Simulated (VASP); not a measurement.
CaF2 (Fluorite): elastic constants with PBE

The system is CaF2 (Fluorite).

```
Ca F
1.0
     0.00000    2.73100    2.73100
     2.73100    0.00000    2.73100
     2.73100    2.73100    0.00000
Ca F
1 2
Direct
  0.00000 0.00000 0.00000
  0.75000 0.75000 0.75000
  0.25000 0.25000 0.25000
```

* Program: VASP 6.6.1
* Task: elastic constants
* Functional: PBE
* Potentials or basis: VASP PAW PBE potentials, release 64 (Ca_sv, F)
* Cutoff: 600 eV
* k mesh: 6 × 6 × 6
* Occupations: gaussian, width 0.02 eV
* Spin: no spin polarisation
* Ions in elastic constants: relaxed
* Further INCAR settings: ALGO = Normal; EDIFF = 1e-08; IBRION = 6; POTIM = 0.015; NSW = 1; ISIF = 3

```
Relaxed volume                                          : 13.97 Å³/atom
Relaxed cell                                            : a = 3.899 Å, b = 3.899 Å, c = 3.899 Å, α = 60.00°, β = 60.00°, γ = 60.00°
Space group after relaxing (to 0.05 Å)                  : Fm-3m (No. 225)
Elastic constants C11, C12, C44                         : 153, 40, 29 GPa
Voigt bulk modulus                                      : 77 GPa
Highest phonon frequency at Γ, LO-TO splitting left out : 308 cm⁻¹
```

The path:
| step | energy change (eV) | largest force (eV/Å) | pressure (GPa) | volume (Å³) |
| --- | --- | --- | --- | --- |
| 1 | 0.0000 | 0.0000 | 2.35 | 40.74 |
| 2 | -0.0084 | 0.0000 | -0.02 | 41.92 |

Final structure:
```xyz
3
Lattice="0.0000 2.7572 2.7572 2.7572 0.0000 2.7572 2.7572 2.7572 0.0000" Properties=species:S:1:pos:R:3 pbc="T T T"
Ca    5.5145    2.7572    2.7572
F     4.1359    4.1359    4.1359
F     1.3786    1.3786    1.3786
```

Phonon frequencies in cm⁻¹ (negative: imaginary):
```tsv
q point	frequencies
(0.000, 0.000, 0.000)	0 0 0 234 234 234 308 308 308
```

Elastic tensor in Voigt notation (GPa, in the Cartesian axes of the cell as first typed):
```
153  40  40   0   0   0
 40 153  40   0   0   0
 40  40 153   0   0   0
  0   0   0  29   0   0
  0   0   0   0  29   0
  0   0   0   0   0  29
```

Clamped-ion elastic tensor (GPa):
```
153  40  40   0   0   0
 40 153  40   0   0   0
 40  40 153   0   0   0
  0   0   0  34   0   0
  0   0   0   0  34   0
  0   0   0   0   0  34
```

Run time: 5.5 min on 1 thread of Intel(R) Xeon(R) Platinum 8259CL CPU @ 2.50GHz (Skylake/Cascade Lake), on a shared host, peak memory 0.25 GiB.
